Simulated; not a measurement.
## SiO2: the effect of functional

Crystal: SiO2.

```
Si O
1.0
     4.23317    0.00000    0.00000
     0.00000    4.23317    0.00000
     0.00000    0.00000    2.69349
Si O
2 4
Direct
  0.00000 0.00000 0.00000
  0.50000 0.50000 0.50000
  0.80684 0.19316 0.50000
  0.30684 0.30684 0.00000
  0.19316 0.80684 0.50000
  0.69316 0.69316 0.00000
```

The cell comes from a database or a generator and needn't be the stable form of this composition.

Alike in all runs:

```yaml
Program: an electronic-structure code
Task: projected density of states
Potentials_or_basis: built-in PAW
k_mesh: 6 × 6 × 10
Occupations: fermi-dirac, width 0.05 eV
Spin: no spin polarisation
```

```csv
functional,cutoff,gap on the mesh (eV),pressure (GPa),largest force (eV/Å)
LDA,420 eV (not typed: the program's choice for these potentials),5.01,-14.1,0.14
PBEsol,420 eV (not typed: the program's choice for these potentials),4.98,-6.7,0.04
RPBE,420 eV (not typed: the program's choice for these potentials),5.11,5.4,0.04
revPBE,420 eV (not typed: the program's choice for these potentials),?,?,?
BLYP,420 eV (not typed: the program's choice for these potentials),5.18,5.0,0.02
r2SCAN,500 eV (not typed: the program's choice for these potentials),5.97,-9.6,0.10
```

Task: What does the run with functional revPBE give?

Result: gap on the mesh 5.09 eV; pressure 4.0 GPa; largest force 0.02 eV/Å.

Caveats: the PAW data sets come from PBE, with cores solved anew for the run's functional, which leaves a small shift of forces and pressure; the density of states is complete only up to the lowest level of the last band computed.

A k mesh can miss the band edges.

Runs at the PBE level aren't shown here.

Time and hardware: 6 timed runs behind this (inputs of 6 atoms) needed 6.8 to 13 s of wall time each (median 8.5 s), on 2 threads of Intel Xeon Platinum 8488C (Sapphire Rapids). Launch command: `dft run input.yaml --threads 2 --pin off --max-ram 5632MiB --backend cpu --events-out ev --progress --plain --runs-dir out`. The hosts were shared, so the times are rough. The program was a development build.
